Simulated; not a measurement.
Where the states of K$_{3}$Sb lie

```
K Sb
1.0
     0.00000    4.22756    4.22756
     4.22756    0.00000    4.22756
     4.22756    4.22756    0.00000
K Sb
3 1
Direct
  0.50000 0.50000 0.50000
  0.75000 0.75000 0.75000
  0.25000 0.25000 0.25000
  0.00000 0.00000 0.00000
```

Structure from Materials Project entry mp-10159 (possibly hypothetical), not relaxed further.

No spin–orbit coupling, which matters for the heavy atoms here.

These are results of DFT, r2SCAN, all-electron LAPW, scalar-relativistic, not measurements.

Settings: a Γ-centred 6×6×6 k mesh, Fermi–Dirac smearing of 0.02 eV, basis error target 0.5 meV/atom, no spin polarisation.

States per eV and cell, averaged over 0.4 eV, from -7.3 to 3.3 eV, with energies (bin centres) from the valence-band top; empty bins are left out. The partial columns, the largest 5 alone, are projections on Löwdin-orthogonalised atomic shells (those that the program's projection atoms carry: the occupied ones and, for some elements, an empty d or f shell; other empty shells have no column), summed over atoms of an element. Weights on diffuse s and p shells depend on that basis and aren't pure angular character.

```csv
E (eV),total,Sb 5p,K 4s,Sb 5s,K 3p,K 3s
-7.2,5.00,0.00,0.54,4.37,0.04,0.01
-1.2,0.46,0.27,0.17,0.00,0.01,0.01
-0.8,4.38,2.79,1.34,0.08,0.04,0.05
-0.4,3.42,2.79,0.48,0.01,0.03,0.01
0.0,6.74,6.18,0.16,0.00,0.05,0.00
1.6,0.02,0.00,0.01,0.01,0.00,0.00
2.0,0.22,0.03,0.15,0.03,0.00,0.00
2.4,1.81,0.18,1.30,0.08,0.01,0.02
2.8,2.82,0.30,1.89,0.11,0.02,0.03
3.2,1.68,0.11,0.96,0.02,0.00,0.01
```

Problem. Which of the resolved shells contributes most in the top eV of the valence band?

Solution. Sb 5p, with 81 % of all states there; K 4s follows with 14 %.

Timing: the run behind this (4 atoms in its input) needed 25 s of wall time on one thread (processor not recorded). The program was a development build.
